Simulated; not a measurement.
## ZnO: moving Zn off its site

ZnO, P4_2/mnm, a = 5.513 Å, c = 3.242 Å. This isn't the usual stable structure of the compound. The program: PBEsol, PAW, 420 eV, Γ-centred 6×6×8 mesh on 8 atoms, Gaussian smearing 0.05 eV; no spin polarisation.

```xyz
8
Lattice="5.5135 0.0000 0.0000 0.0000 5.5135 0.0000 0.0000 0.0000 3.2425" Properties=species:S:1:pos:R:3 pbc="T T T"
Zn    1.0039    1.0039    1.6212
Zn    4.5096    4.5096    1.6212
Zn    3.7606    1.7529    0.0000
Zn    1.7529    3.7606    0.0000
O     4.5099    1.0036    1.6212
O     1.0036    4.5099    1.6212
O     3.7603    3.7603    0.0000
O     1.7531    1.7531    0.0000
```

Atom 1 (Zn) moves by x along the unit vector (0.707, -0.707, 0.000), with its periodic images; all else is held. y is the free energy of the cell over the start, F the force along the path summed over the moved atoms. Symmetry makes y even in x.

| x (Å) | y (meV) | F (eV/Å) |
| --- | --- | --- |
| -0.450 | 717.6 | 3.47 |
| -0.150 | 72.6 | 0.98 |
| 0.000 | 0.0 | 0.00 |
| 0.075 | 17.9 | -0.48 |
| 0.225 | 166.1 | -1.52 |
| 0.300 | 302.0 | -2.11 |
| 0.375 | ? | ? |

Task: Fit y = c2 x² + c4 x⁴ to the energies of the other rows, give the force constant, and predict energy and force of the missing row.

Result: Least squares on the rows shown. y = 3199.2 x² + 1702.1 x⁴. The force constant is 2 c2 = 6.40 eV/Å² (for all images moving together, not for a lone atom). The force −dy/dx at the missing row is -2.76 eV/Å (computed -2.76). At x = 0.375 the fit asked for gives 483.5 meV. The run gave 484.3 meV, so the fit is 0.8 meV too low, a small miss on the scale of the series.

Cost: 7 runs of about 5.4 core-minutes in all, on Intel Xeon Processor @ 2.70GHz (shared hosts).